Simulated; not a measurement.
# SrCo2As2 (I4/mmm): equation of state

How stiff is SrCo2As2 in PBE, and what volume does it want? The cell is scaled to several volumes.

All numbers are computed with an electronic-structure code; they aren't measurements. Logs are shortened: lines on timing, memory, paths and dates and some standing lists are left out, and cuts for length are marked.

## 1. The structure

The structure is tetragonal, space group I4/mmm (No. 139). The conventional cell has a = 3.982 Å, b = 3.982 Å, c = 11.449 Å, α = 90.00°, β = 90.00°, γ = 90.00°. Sr (site symmetry 4/mmm) is surrounded by 8 As at 3.29 Å and 8 Co at 3.49 Å. Around As (site symmetry 4mm) lie 4 Co at 2.30 Å. Co (site symmetry -4m2) has 4 As at 2.30 Å as nearest neighbours.

The cell is a database's computed one.

## 2. Single point, PBE, collinear spin, ferromagnetic start, 17.06 Å³/atom (volume scaled by 0.94)

Input file input.yaml:

```yaml
crystal:
  lattice:
    - [-1.9501181946, 1.9501181946, 5.6075066538]
    - [1.9501181946, -1.9501181946, 5.6075066538]
    - [1.9501181946, 1.9501181946, -5.6075066538]
  atoms:
    - { symbol: Sr, position: [0.0, 0.0, 0.0] }
    - { symbol: As, position: [0.64864529, 0.64864529, 0.0] }
    - { symbol: As, position: [0.35135471, 0.35135471, 0.0] }
    - { symbol: Co, position: [0.25, 0.75, 0.5], spin: 2.0 }
    - { symbol: Co, position: [0.75, 0.25, 0.5], spin: 2.0 }
hamiltonian:
  xc: pbe
  pseudopotentials: { kind: paw }
magnetization:
  spin_polarized: true
kpoints:
  mp_grid: { grid: [9, 9, 9] }
scf:
  occupations: { method: fermi_dirac, width: 0.05 }
output:
  forces: true
  stress: true
  eigenvalues: true
```

Potentials or basis: built-in PAW.

Command:

```sh
dft run input.yaml --threads 2 --pin off --max-ram 5120MiB --backend cpu --events-out ev --progress --plain --runs-dir out
```

What it wrote:

```text
Warning: RAYON_NUM_THREADS=2 ignored (pool sized by the plan → 2); use --threads N
basis.fft_grid_basis auto: the FFT boxes are laid along the combinations [[1, 0, 1], [0, 1, 1], [0, 0, 1]] of the cell's own vectors, 3.900, 3.900 and 6.249 Å long. The dense box has 27×27×45 points. Along the cell's own vectors, as sized, it would have 45×45×45, 2.78 times as many. Of the 16 symmetry operations that the crystal satisfies within crystal.symmetry.tolerance (time reversal apart; of a slab, those that keep its plane) the dense box along the cell's own vectors carries 16, and the one as laid loses 12 of those. basis.fft_grid_basis: typed keeps the cell's own vectors: state it where this run's energies or levels are differenced outside the engine with another run's, or held beside a run that keeps those vectors.
Engine: dft, x86_64-unknown-linux-gnu
Pseudopotentials: kind: paw
Pseudopotential: Sr, paw, valence charge 10, recommended cutoff 420 eV (normal), Sr.paw
Pseudopotential: As, paw, valence charge 15, recommended cutoff 420 eV (normal), As.paw
Pseudopotential: Co, paw, valence charge 17, recommended cutoff 420 eV (normal), Co.paw
Functional definition: PBE
  parameter kappa = 0.804
  parameter beta = 0.06672455060314922
  exchange = pbe_x(kappa = kappa, mu = beta*pi^2/3)
  correlation = pbe_c(beta = beta)
Crystal: 5 atoms, lattice volume = 85.301 Å³
Basis set: ecut = 420 eV, 1679 PW (Γ), FFT grids on a1+a3, a2+a3, a3, exchange–correlation on 54×54×90 points (8 copies of the dense FFT grid, shifted against one another)
Bands: 47, of which v1, the nominal top of the filled ones, is band 37 counted from 1 (36 counted from 0)
Symmetry: 16 space group operations
Space group: I4/mmm (ITA 139), of the structure as read, at distance tolerance 4.4e-5 Å
Magnetic group: BNS 139.531 (UNI 1191), of the structure as read, at distance tolerance 4.4e-5 Å
k-points: 75 of 729
Non-local potential: Sr, projectors of the file, l = 0: 3, l = 1: 2, l = 2: 2
Non-local potential: As, projectors of the file, l = 0: 2, l = 1: 2, l = 2: 3, l = 3: 1
Non-local potential: Co, projectors of the file, l = 0: 3, l = 1: 2, l = 2: 3, l = 3: 1
PAW form: soft (Blöchl's): semilocal exchange-correlation on the pseudo side does not see the compensation charge
PAW one-centre angular grid: Sr, 110 points (default); XC on 64 Gauss nodes
PAW one-centre angular grid: As, 590 points (default); XC on 64 Gauss nodes
PAW one-centre angular grid: Co, 590 points (default); XC on 64 Gauss nodes
Initial density: superposition of atomic densities (chi_scale 0.1, normalization cell, long waves kept (reshape's long-wave potential 0.01 eV rms))
Starting moments: Σ|m| = 4 μB on 2 of 5 sites
Initial wavefunctions: pseudopotential atomic-orbital guess
Functional: x = pbe(κ = 0.804, μ = 0.2195149727645171), c = pbe(β = 0.06672455060314922)
SCF iter   1: F=—  HF=-23512.917116 eV  |F-HF|=—  |Δ(HF+E_count)|=         —  Δρ=1.76e-1 (↑1.76e-1 ↓4.84e-2)  dr2=1.39e1  dr2_m=9.21e0  M=0.622 μB ∫|m|=0.968 μB  β_m=0.30  ethr=3.10e-3  ⟨swp⟩=7.3  Hψ=30169  notcnv=0  defer=11
[... 17 lines left out ...]
SCF converged after 13 iterations
Magnetization: 1.0453 μB (37.5227 up, 36.4773 down)
Absolute magnetization: 1.1385 μB (∫|ρ↑−ρ↓|, with the PAW one-centre terms)
Spin contamination: 0.0304 ħ² per cell (⟨S²⟩ above its minimum at these occupations)
Per-site moments (μB) at R_I (Å): [(0.011270040732579185, 1.3293133209345118), (0.002199339128403965, 0.931102615158743), (0.0021993391284036074, 0.9311026151587432), (0.5055586949492311, 0.931102615158743), (0.505558694949231, 0.931102615158743)]
Free energy (F): -23511.613717 eV
Harris-Foulkes:  -23511.613717 eV  (|F-HF|=1.26e-9)
Internal energy: -23511.588059 eV  (E = F + TS)
E sigma→0 (E₀):  -23511.600888 eV
Entropy (-TS):   -0.025658 eV (-5.132 meV/atom)
Fermi energy:    14.048892 eV
--- Per-component energies (eV) ---
  E_band       = -1048.053504
  E_kinetic    = 1373.814455
  E_local      = -12817.680590  (includes V_loc(G=0)·N_el)
  E_nonlocal   = -219.476101
  E_hartree    = 5961.991003
  E_xc         = -654.581832
  E_vxc        = -737.700857  (∫ρ·V_xc dr)
  E_paw        = -9405.030882  (= ΣΔE_a)
  E_vpaw       = -570.997479  (= ΣTr[D̂ρ^β])
  E_aug_tail   = 0.000174  (compensation charges beyond the density's cutoff)
  E_ewald      = -7750.624285
  E_smearing   = -0.025658  (= −TS)
  E_closure    = -0.000000  (closes the sum)
  Σ components = -23511.613717   (vs F -23511.613717, Δ=0.00e0)
--- Forces (eV/Å), atoms counted from 1 ---
  atom   1  Sr    -0.00000000     0.00000000     0.00000000
  atom   2  As     0.00000000    -0.00000000    -1.27471763
  atom   3  As     0.00000000    -0.00000000     1.27471763
  atom   4  Co     0.00000000     0.00000000     0.00000000
  atom   5  Co     0.00000000     0.00000000     0.00000000
  max |Σ_I F_I| component: 8.02e-18 eV/Å
--- Stress (GPa, compression-positive) ---
       10.132689      -0.000000       0.000000
       -0.000000      10.132689      -0.000000
        0.000000      -0.000000       8.910919
  P = ⅓ Tr σ = 9.7254 GPa (97.254 kbar)
--- Band table (eV; the first three rows and the last of 150) ---
  k-point 0 ↑: bands = ["-81.1614", "-81.1512", "-44.6258", "-44.6258", "-44.5696", "-44.5696", "-44.2554", "-44.2432", "-21.7083", "-21.7083", "-21.7075", "-21.7075", "-21.7021", "-21.6976", "-21.6912", "-21.6882", "-21.6725", "-21.6689", "-21.2886", "-3.4062", "-3.2968", "-3.2968", "0.7146", "3.0317", "8.0664", "9.9073", "10.0510", "10.0510", "10.5706", "10.6370", "10.6370", "12.4153", "12.6295", "12.8333", "13.0757", "13.0757", "13.1849", "14.6900", "16.1768", "16.1768", "17.0928", "17.7049", "18.1648", "18.6513", "19.1847", "19.2297", "19.8744"]
  k-point 1 ↑: bands = ["-81.1608", "-81.1518", "-44.6267", "-44.6186", "-44.5771", "-44.5690", "-44.2546", "-44.2439", "-21.7088", "-21.7088", "-21.7082", "-21.7077", "-21.7020", "-21.6975", "-21.6906", "-21.6881", "-21.6724", "-21.6691", "-21.2836", "-3.3886", "-3.3520", "-3.3285", "0.9269", "2.9952", "8.2775", "9.7012", "10.0083", "10.0950", "10.1420", "10.6876", "10.7138", "12.3743", "12.6451", "12.7101", "12.7354", "12.9142", "13.4773", "14.4075", "15.2301", "16.7968", "17.2758", "17.8087", "18.7493", "19.0342", "19.3037", "19.6405", "19.7702"]
  k-point 2 ↑: bands = ["-81.1593", "-81.1533", "-44.6288", "-44.6005", "-44.5959", "-44.5674", "-44.2527", "-44.2455", "-21.7114", "-21.7100", "-21.7081", "-21.7080", "-21.7020", "-21.6971", "-21.6893", "-21.6876", "-21.6726", "-21.6698", "-21.2713", "-3.4600", "-3.4080", "-3.3478", "1.4580", "2.9340", "8.4376", "9.1527", "9.4202", "10.2124", "10.2999", "10.7140", "10.9416", "12.1513", "12.4715", "12.5246", "12.5695", "12.5939", "13.6021", "13.9868", "14.4850", "16.5398", "17.9261", "17.9730", "18.2375", "18.6334", "19.5166", "19.7049", "21.1891"]
  k-point 74 ↓: bands = ["-80.5541", "-80.5444", "-43.9641", "-43.9639", "-43.9100", "-43.9099", "-43.8017", "-43.7899", "-21.7101", "-21.7095", "-21.7060", "-21.7057", "-21.7038", "-21.6972", "-21.6886", "-21.6854", "-21.6711", "-21.6680", "-21.2794", "-3.4516", "-3.3330", "-3.2815", "1.3553", "2.3592", "8.6890", "9.8583", "10.1855", "10.4360", "10.4747", "10.6917", "11.4069", "12.5562", "13.0623", "13.1884", "13.4324", "14.1097", "14.3410", "14.3591", "15.7039", "16.2557", "16.6134", "17.4141", "18.5917", "18.6664", "18.8806", "19.4602", "20.0611"]
```

Wall time 14 s (2 threads of AMD EPYC 9B14 (Zen 4), shared host); peak memory 0.76 GiB.

Results:

- Free energy: -23511.6137 eV
- Pressure: 9.7 GPa
- Largest force: 1.275 eV/Å
- Band gap on the k mesh: none (metal or under the smearing width)
- Net moment: 1.05 μB per cell
- Absolute moment: 1.14 μB per cell
- Site moments: Sr +0.01; As +0.00; Co +0.51 μB

Caveat: forces of over 1 eV/Å show positions far from the minimum, so gaps and moduli don't describe the material at rest.

## 3. Single point, PBE, collinear spin, ferromagnetic start, 17.42 Å³/atom (volume scaled by 0.96)

input.yaml, as its differences from that of step 2:

```diff
@@ -2,5 +2,5 @@
   lattice:
-    - [-1.9501181946, 1.9501181946, 5.6075066538]
-    - [1.9501181946, -1.9501181946, 5.6075066538]
-    - [1.9501181946, 1.9501181946, -5.6075066538]
+    - [-1.9638518738, 1.9638518738, 5.6469974384]
+    - [1.9638518738, -1.9638518738, 5.6469974384]
+    - [1.9638518738, 1.9638518738, -5.6469974384]
   atoms:
```

Potentials or basis: built-in PAW.

Command:

```sh
dft run input.yaml --threads 2 --pin off --max-ram 5120MiB --backend cpu --events-out ev --progress --plain --runs-dir out
```

It took 14 s on 2 threads of AMD EPYC 9B14 (Zen 4), shared host; peak memory 0.76 GiB.

Results (log left out):

```yaml
Free_energy: -23511.7077 eV
Pressure: 6.9 GPa
Largest_force: 1.014 eV/Å
Band_gap_on_the_k_mesh: none (metal or under the smearing width)
Net_moment: 1.07 μB per cell
Absolute_moment: 1.17 μB per cell
Site_moments: Sr +0.01; As +0.00; Co +0.52 μB
```

Caveat: forces of over 1 eV/Å show positions far from the minimum, so gaps and moduli don't describe the material at rest.

## 4. Single point, PBE, collinear spin, ferromagnetic start, 17.79 Å³/atom (volume scaled by 0.98)

input.yaml, as its differences from that of step 3:

```diff
@@ -2,5 +2,5 @@
   lattice:
-    - [-1.9638518738, 1.9638518738, 5.6469974384]
-    - [1.9638518738, -1.9638518738, 5.6469974384]
-    - [1.9638518738, 1.9638518738, -5.6469974384]
+    - [-1.9773961078, 1.9773961078, 5.685943479]
+    - [1.9773961078, -1.9773961078, 5.685943479]
+    - [1.9773961078, 1.9773961078, -5.685943479]
   atoms:
@@ -24 +24,5 @@
   eigenvalues: true
+  write_density: true
+  write_potential: true
+  elf: true
+  volumetric_format: npy
```

Command:

```sh
dft run input.yaml --threads 2 --pin off --max-ram 5120MiB --backend cpu --events-out ev --progress --plain --runs-dir out
```

Run time: 20 s. Hardware: 2 threads of AMD EPYC 9B14 (Zen 4), shared host; peak memory 0.82 GiB.

Results (log left out):

```
Free energy            : -23511.7715 eV
Pressure               : 4.4 GPa
Largest force          : 0.774 eV/Å
Band gap on the k mesh : none (metal or under the smearing width)
Net moment             : 1.10 μB per cell
Absolute moment        : 1.20 μB per cell
Site moments           : Sr +0.01; As +0.00; Co +0.53 μB
```

## 5. Single point, PBE, collinear spin, ferromagnetic start, 18.15 Å³/atom

input.yaml, as its differences from that of step 4:

```diff
@@ -2,5 +2,5 @@
   lattice:
-    - [-1.9773961078, 1.9773961078, 5.685943479]
-    - [1.9773961078, -1.9773961078, 5.685943479]
-    - [1.9773961078, 1.9773961078, -5.685943479]
+    - [-1.9907572976, 1.9907572976, 5.7243631815]
+    - [1.9907572976, -1.9907572976, 5.7243631815]
+    - [1.9907572976, 1.9907572976, -5.7243631815]
   atoms:
@@ -24,5 +24 @@
   eigenvalues: true
-  write_density: true
-  write_potential: true
-  elf: true
-  volumetric_format: npy
```

Command:

```sh
dft run input.yaml --threads 2 --pin off --max-ram 5120MiB --backend cpu --events-out ev --progress --plain --runs-dir out
```

Run time: 16 s. Hardware: 2 threads of AMD EPYC 9B14 (Zen 4), shared host; peak memory 0.78 GiB.

The run converged. Its results:

- Free energy: -23511.8084 eV
- Pressure: 2.1 GPa
- Largest force: 0.554 eV/Å
- Band gap on the k mesh: none (metal or under the smearing width)
- Net moment: 1.12 μB per cell
- Absolute moment: 1.23 μB per cell
- Site moments: Sr +0.01; As +0.00; Co +0.55 μB

## 6. Single point, PBE, collinear spin, ferromagnetic start, 18.51 Å³/atom (volume scaled by 1.02)

input.yaml, as its differences from that of step 5:

```diff
@@ -2,5 +2,5 @@
   lattice:
-    - [-1.9907572976, 1.9907572976, 5.7243631815]
-    - [1.9907572976, -1.9907572976, 5.7243631815]
-    - [1.9907572976, 1.9907572976, -5.7243631815]
+    - [-2.003941505, 2.003941505, 5.7622739763]
+    - [2.003941505, -2.003941505, 5.7622739763]
+    - [2.003941505, 2.003941505, -5.7622739763]
   atoms:
```

Potentials or basis: built-in PAW.

Command:

```sh
dft run input.yaml --threads 2 --pin off --max-ram 5120MiB --backend cpu --events-out ev --progress --plain --runs-dir out
```

It took 16 s on 2 threads of AMD EPYC 9B14 (Zen 4), shared host; peak memory 0.79 GiB.

It converged, with:

```
Free energy            : -23511.8211 eV
Pressure               : 0.1 GPa
Largest force          : 0.352 eV/Å
Band gap on the k mesh : none (metal or under the smearing width)
Net moment             : 1.15 μB per cell
Absolute moment        : 1.26 μB per cell
Site moments           : Sr +0.01; As +0.00; Co +0.56 μB
```

## 7. Single point, PBE, collinear spin, ferromagnetic start, 18.88 Å³/atom (volume scaled by 1.04)

input.yaml, as its differences from that of step 6:

```diff
@@ -2,5 +2,5 @@
   lattice:
-    - [-2.003941505, 2.003941505, 5.7622739763]
-    - [2.003941505, -2.003941505, 5.7622739763]
-    - [2.003941505, 2.003941505, -5.7622739763]
+    - [-2.0169544768, 2.0169544768, 5.7996923882]
+    - [2.0169544768, -2.0169544768, 5.7996923882]
+    - [2.0169544768, 2.0169544768, -5.7996923882]
   atoms:
@@ -24 +24,5 @@
   eigenvalues: true
+  write_density: true
+  write_potential: true
+  elf: true
+  volumetric_format: npy
```

Command:

```sh
dft run input.yaml --threads 2 --pin off --max-ram 5120MiB --backend cpu --events-out ev --progress --plain --runs-dir out
```

It took 22 s on 2 threads of AMD EPYC 9B14 (Zen 4), shared host; peak memory 0.83 GiB.

The run converged. Its results:

| Property | Result |
| --- | --- |
| Free energy | -23511.8120 eV |
| Pressure | -1.7 GPa |
| Largest force | 0.166 eV/Å |
| Band gap on the k mesh | none (metal or under the smearing width) |
| Net moment | 1.17 μB per cell |
| Absolute moment | 1.29 μB per cell |
| Site moments | Sr +0.01; As -0.00; Co +0.58 μB |

## 8. Single point, PBE, collinear spin, ferromagnetic start, 19.24 Å³/atom (volume scaled by 1.06)

input.yaml, as its differences from that of step 7:

```diff
@@ -2,5 +2,5 @@
   lattice:
-    - [-2.0169544768, 2.0169544768, 5.7996923882]
-    - [2.0169544768, -2.0169544768, 5.7996923882]
-    - [2.0169544768, 2.0169544768, -5.7996923882]
+    - [-2.029801667, 2.029801667, 5.8366341001]
+    - [2.029801667, -2.029801667, 5.8366341001]
+    - [2.029801667, 2.029801667, -5.8366341001]
   atoms:
@@ -24,5 +24 @@
   eigenvalues: true
-  write_density: true
-  write_potential: true
-  elf: true
-  volumetric_format: npy
```

Command:

```sh
dft run input.yaml --threads 2 --pin off --max-ram 5120MiB --backend cpu --events-out ev --progress --plain --runs-dir out
```

Run time: 17 s. Hardware: 2 threads of AMD EPYC 9B14 (Zen 4), shared host; peak memory 0.8 GiB.

Results (log left out):

```
Free energy            : -23511.7835 eV
Pressure               : -3.3 GPa
Largest force          : 0.004 eV/Å
Band gap on the k mesh : none (metal or under the smearing width)
Net moment             : 1.20 μB per cell
Absolute moment        : 1.33 μB per cell
Site moments           : Sr +0.01; As -0.00; Co +0.59 μB
```

## 9. Equation of state, PBE, collinear spin, ferromagnetic start

Potentials or basis: built-in PAW.

No new run: the results of the series are fitted here.

Results:

* Equilibrium volume: 18.54 Å³/atom
* Bulk modulus at fixed shape and positions: 97 GPa
* Pressure derivative of the bulk modulus: 4.5

Energy against volume, from the lowest point:
| volume (Å³/atom) | energy (meV/atom) |
| --- | --- |
| 17.060 | 41.47 |
| 17.423 | 22.68 |
| 17.786 | 9.91 |
| 18.149 | 2.53 |
| 18.512 | 0.00 |
| 18.875 | 1.81 |
| 19.238 | 7.51 |

Caveat: the cell was scaled at fixed shape and fractional positions, which overstates the stiffness of a crystal with free parameters, most of all of layers and chains.
